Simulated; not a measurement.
A crystal relaxed with r2SCAN+rVV10 in a PAW code has space group P2_1/c (No. 14) and a = 6.145 Å, b = 3.767 Å, c = 6.324 Å, β = 104.6°.

```
atom  site       x       y       z
  Xx    4e  0.1638  0.5071  0.2924
   F    4e  0.3824  0.7827  0.3504
```

r2SCAN gives a direct gap of 2.41 eV at Y₂. The HSE06 gap is indirect, 3.80 eV (Γ to Y₂), below the direct gap of 3.81 eV at Y₂. Least and direct gap differ so little that the kind isn't settled. Meshes: r2SCAN 4×8×4, HSE06 4×4×4.

Question: Which element is Xx?
A. I
B. Cl
C. Br
D. H

Answer: B. Xx is Cl: ClF (P2_1/c) from a database of computed structures. Cl is surrounded by 1 F at 1.66 Å; F is surrounded by 1 Cl at 1.66 Å.

Spin-unpolarised throughout; all numbers are computed.

The meshes of the hybrids are coarse, so their gaps aren't converged to the digits shown.

Timing: 6 timed runs behind this (inputs of 8 atoms) took 14 s to 4.8 min of wall time each (median 2.5 min), on 4 threads of Intel Xeon at 2.5 GHz (Skylake/Cascade Lake). The hosts were shared, and the program was a development build.
